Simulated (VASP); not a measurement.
Runs of VASP 6.6.1 on GeSe. The structure is cubic, space group Fm-3m (No. 225). The conventional cell has a = 5.617 Å, b = 5.617 Å, c = 5.617 Å, α = 90.00°, β = 90.00°, γ = 90.00°. Ge (site symmetry m-3m) is surrounded by 6 Se at 2.81 Å. Around Se (site symmetry m-3m) lie 6 Ge at 2.81 Å. Measurements of this composition are mostly on another form, of space group No. 62.

| task | cell | k mesh | cutoff (eV) | smearing | gap on the mesh (eV) | pressure (GPa) |
| --- | --- | --- | --- | --- | --- | --- |
| single point | Fm-3m, 22.15 Å³/atom | 6 × 6 × 6 | 520 | gaussian 0.1 eV | 0.17 | -3.5 |
| single point | Fm-3m, 20.99 Å³/atom | 10 × 10 × 10 | 520 | gaussian 0.03 eV | 0.35 | 0.1 |
| single point | Fm-3m, 20.99 Å³/atom | 12 × 12 × 12 | 520 | gaussian 0.01 eV | 0.35 | (a) |
| relaxation of cell and atoms | relaxed | 12 × 12 × 12 | 600 | gaussian 0.01 eV | (b) | 0.0 |

Alike in all rows: level LDA; potentials or basis VASP PAW LDA potentials, release 64 (Ge_d, Se); no spin polarisation.

Problem. Estimate the missing entries.

Solution. (a) 0.2; (b) 0.34.

A k mesh can miss the band edges, and the runs leave out spin-orbit coupling on Ge, Se.

Wall-clock times with 2 atoms in the input: LDA single point (3 runs), 7.7 to 25 s each; LDA cell relaxation, 74 s. They ran on one MPI rank of AMD EPYC 9R45 (Zen 5). Launch command: `mpirun -np 1 vasp_std > vasp.out`. The times give a sense of scale, and aren't a controlled comparison. The hosts were shared with other jobs.
